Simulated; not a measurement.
MgTe: equation of state with LDA

Crystal: MgTe.

```
CELL_PARAMETERS angstrom
4.21429 0.00000 0.00000
-2.10715 3.64969 0.00000
0.00000 0.00000 6.86211
ATOMIC_POSITIONS crystal
Te 0.66667 0.33333 0.75000
Te 0.33333 0.66667 0.25000
Mg 0.00000 0.00000 0.00000
Mg 0.00000 0.00000 0.50000
```

The cell comes from a database or a generator and needn't be the stable form of this composition.

```
Program             : unnamed code
Task                : equation of state
Functional          : LDA
Potentials or basis : all-electron LAPW, scalar-relativistic
Basis error allowed : 0.002 eV/atom
k mesh              : 7 × 7 × 4
Occupations         : fermi-dirac, width 0.05 eV
Spin                : no spin polarisation
```

| Property | Result |
| --- | --- |
| Equilibrium volume | 25.00 Å³/atom |
| Bulk modulus at fixed shape and positions | 53 GPa |
| Pressure derivative of the bulk modulus | 4.3 |

Energy against volume, from the lowest point:
```tsv
volume (Å³/atom)	energy (meV/atom)
24.803	0.00
25.331	0.46
25.859	4.37
26.386	11.38
26.914	21.15
27.442	33.40
27.969	47.87
```

All runs of the series together: 41 s on 2 threads of AMD EPYC 7R43 64-Core Processor (Zen 3) (shared host).

Caveat: the cell was scaled at fixed shape and fractional positions, which overstates the stiffness of a crystal with free parameters, most of all of layers and chains. The run has no spin-orbit coupling, so splittings on Te are missing.
